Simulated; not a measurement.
Two runs on VIr

The cell comes from COD entry 1537698, which wasn't checked; take it as a given geometry.

First run: DFT, LDA, PAW with the program's default frozen-core files, scalar-relativistic.

Command: `dft run input.yaml --threads 1 --pin off --max-ram 3072MiB --backend cpu --events-out ev --progress --plain --runs-dir out` The run took about 84 s on 1 thread of a shared machine.

```yaml
crystal:
  lattice:
    - [2.7697372619, 0.0, 0.0]
    - [0.0, 2.7697372619, 0.0]
    - [0.0, 0.0, 3.651]
  atoms:
    - { symbol: V, position: [0.5, 0.5, 0.5], spin: 1.5 }
    - { symbol: Ir, position: [0.0, 0.0, 0.0] }
magnetization:
  spin_polarized: true
kpoints:
  mp_grid: { grid: [12, 12, 9] }
scf:
  occupations: { method: fermi_dirac, width: 0.05 }
hamiltonian:
  xc: lda
  pseudopotentials: { kind: paw }
output:
  forces: true
  stress: true
  efg: { contact_densities: true }
  write_density: true
  write_potential: true
  elf: true
  volumetric_format: npy
relax:
  f_tol: 0.005
  max_steps: 80
  cell: {}
```

Result: converged; relaxed volume 13.175 Å³/atom; moment 0.00 μB; 64 SCF iterations in all.

No spin–orbit coupling, which matters for the heavy atoms here.

The input is then changed:

```diff
@@ -14,5 +14,5 @@
   occupations: { method: fermi_dirac, width: 0.05 }
 hamiltonian:
-  xc: lda
+  xc: r2scan
   pseudopotentials: { kind: paw }
 output:
@@ -20,11 +20,9 @@
   stress: true
   efg: { contact_densities: true }
-  write_density: true
-  write_potential: true
-  elf: true
-  volumetric_format: npy
 relax:
   f_tol: 0.005
   max_steps: 80
   cell: {}
+basis:
+  ecutwfc: "550 eV"
```

(1) Predict the outcome of the changed run.

## Answers

(1) It converged; relaxed volume 13.708 Å³/atom; moment 0.56 μB; 71 SCF iterations in all.
